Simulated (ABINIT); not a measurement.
Crystal: SrFeO3.

```
Sr Fe O
1.0
     3.82881    0.00000    0.00000
     0.00000    3.82881    0.00000
     0.00000    0.00000    3.82881
Sr Fe O
1 1 3
Direct
  0.00000 0.00000 0.00000
  0.50000 0.50000 0.50000
  0.50000 0.50000 0.00000
  0.50000 0.00000 0.50000
  0.00000 0.50000 0.50000
```

The cell is a database's computed one.

- Program: ABINIT 10.8.3 (patched build)
- Task: single point
- Functional: PBEsol
- Potentials or basis: JTH PAW PBE v2.0
- Cutoff: 707 eV
- k mesh: 7 × 7 × 7
- Occupations: fermi-dirac, width 0.05 eV
- Spin: collinear spin, ferromagnetic start
- Starting moments: [0.0, 3.0, 0.0, 0.0, 0.0] μB

On this cell: pressure -6.5 GPa; largest force zero by symmetry; net moment 3.35 μB per cell; site moments Sr +0.01; Fe +2.76; O +0.14 μB; band gap on the k mesh none (metal or under the smearing width).

The same run follows on a disturbed copy (atoms moved at random, drawn with an rms of 0.05 Å):

```xyz
5
Lattice="3.8288 0.0000 0.0000 0.0000 3.8288 0.0000 0.0000 0.0000 3.8288" Properties=species:S:1:pos:R:3 pbc="T T T"
Sr    0.0621   -0.0246   -0.0263
Fe    1.9273    1.8947    1.9154
O     1.9525    1.9344   -0.0579
O     1.9782    0.0006    1.8794
O     0.0791    1.9370    1.9346
```

Task: What does the disturbed cell give?

Result: The energy (extrapolated to zero smearing) moves by +7.9 meV/atom; pressure -5.7 GPa; largest force 0.624 eV/Å; net moment 3.32 μB per cell; site moments Sr +0.01; Fe +2.73; O +0.14, +0.13 μB; band gap on the k mesh none (metal or under the smearing width).

Forces in eV/Å, atoms in the order of the input:
```
Sr  -0.106  0.074  0.054
Fe   0.410  0.139 -0.262
O    0.124 -0.139  0.596
O    0.016  0.080 -0.078
O   -0.444 -0.154 -0.310
```

Stress tensor (GPa, compression positive):
```
-5.35  0.01  0.10
 0.01 -6.19  0.02
 0.10  0.02 -5.54
```

Caveats: the PAW data sets were made with another functional, which shifts forces and pressure a little; a cell with one magnetic atom can't hold antiferromagnetic order, which such compounds often take; semilocal functionals often make such compounds metallic where correlation or magnetic order opens a gap, which also shifts bond lengths; the atomic spheres overlap (some runs).

Of two timed runs behind this (PBEsol single point; inputs of 5 atoms), the shorter took 4.6 min of wall time and the longer 8.6 min, on 1 to 4 threads or MPI ranks of Arm Neoverse V1. Launch command of the longer: `mpirun --bind-to none -np 4 abinit run.abi > log 2>&1`. The hosts were shared with other jobs.
